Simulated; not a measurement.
Set up this calculation, as the native input.

| Quantity | Value |
| --- | --- |
| Task | relaxation of cell and atoms |
| Functional | PBEsol |
| Potentials or basis | built-in PAW |
| Cutoff | 420 eV (not typed: the program's choice for these potentials) |
| k mesh | 8 × 8 × 8 |
| Occupations | fermi-dirac, width 0.05 eV |
| Spin | no spin polarisation |

Crystal: LuSb.

```
Lu Sb
1.0
     0.00000    3.03933    3.03933
     3.03933    0.00000    3.03933
     3.03933    3.03933    0.00000
Lu Sb
1 1
Direct
  0.00000 0.00000 0.00000
  0.50000 0.50000 0.50000
```

The cell is a database's computed one.

The input as run:

input.yaml

```yaml
crystal:
  lattice:
    - [0.0, 3.0393308489, 3.0393308489]
    - [3.0393308489, 0.0, 3.0393308489]
    - [3.0393308489, 3.0393308489, 0.0]
  atoms:
    - { symbol: Lu, position: [0.0, 0.0, 0.0] }
    - { symbol: Sb, position: [0.5, 0.5, 0.5] }
hamiltonian:
  xc: pbesol
  pseudopotentials: { kind: paw }
kpoints:
  mp_grid: { grid: [8, 8, 8] }
scf:
  occupations: { method: fermi_dirac, width: 0.05 }
output:
  forces: true
  stress: true
  write_density: true
  write_potential: true
  elf: true
  volumetric_format: npy
relax:
  f_tol: 0.01
  max_steps: 40
  cell: { stress_tol: 0.05 }
```

Potentials or basis: built-in PAW.

Command:

```console
$ dft run input.yaml --threads 2 --pin off --max-ram 5632MiB --backend cpu --events-out ev --progress --plain --runs-dir out
```

Results of the run:

The relaxed volume is 26.98 Å³/atom. The relaxed cell is a = 4.242 Å, b = 4.242 Å, c = 4.242 Å, α = 60.00°, β = 60.00°, γ = 60.00°. The space group after relaxing (to 0.05 Å) is Fm-3m (No. 225). The energy gained by relaxing is 8.8 meV/atom. The ionic steps are 5 and the pressure after relaxing is 0.0 GPa. The band gap on the k mesh is none (metal or under the smearing width).

Caveat: the plane-wave basis is chosen anew once the cell has moved, so the energies of steps on either side of that aren't comparable; the PAW data sets come from PBE, with cores solved anew for the run's functional, which leaves a small shift of forces and pressure.

Wall time 4.6 s on 2 threads of Intel(R) Xeon(R) Platinum 8488C (Sapphire Rapids), on a shared host, peak memory 0.38 GiB.
